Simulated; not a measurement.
## TiO2: the effect of functional

TiO2:

```
Ti O
1.0
     1.51704    0.87586    7.07342
    -1.51704    0.87586    7.07342
     0.00000   -1.75172    7.07342
Ti O
1 2
Direct
  0.00000 0.00000 0.00000
  0.37953 0.37953 0.37953
  0.62047 0.62047 0.62047
```

Measurements of this composition are mostly on another form, of space group No. 141.

The cell isn't the ideal one: volume scaled by 1.04.

Alike in all runs:

- Program: an electronic-structure code
- Task: single point
- Potentials or basis: all-electron LAPW, scalar-relativistic
- Cutoff: 355 eV (chosen from the basis error)
- Basis error allowed: 0.002 eV/atom
- k mesh: 10 × 10 × 10
- Occupations: fermi-dirac, width 0.05 eV
- Spin: no spin polarisation

Q: One run gave: gap on the mesh 2.55 eV; pressure -8.5 GPa; largest force 0.95 eV/Å. Which functional did it use?
A. PBEsol
B. r2SCAN
C. LDA

A: A.

| functional | gap on the mesh (eV) | pressure (GPa) | largest force (eV/Å) |
| --- | --- | --- | --- |
| LDA | 2.50 | -11.5 | 1.32 |
| PBEsol | 2.55 | -8.5 | 0.95 |
| r2SCAN | 2.92 | -7.9 | 0.98 |

Caveats: forces of over 1 eV/Å show positions far from the minimum, so gaps and moduli don't describe the material at rest (some runs).

A k mesh can miss the band edges.

Wall time of the runs with 3 atoms in the input: r2SCAN single point, 54 s; PBEsol single point, 60 s; LDA single point, 68 s. They ran on 2 threads of Intel Xeon at 2.5 GHz (Skylake/Cascade Lake). This isn't a like-for-like benchmark. The hosts were shared, and the program was a development build.
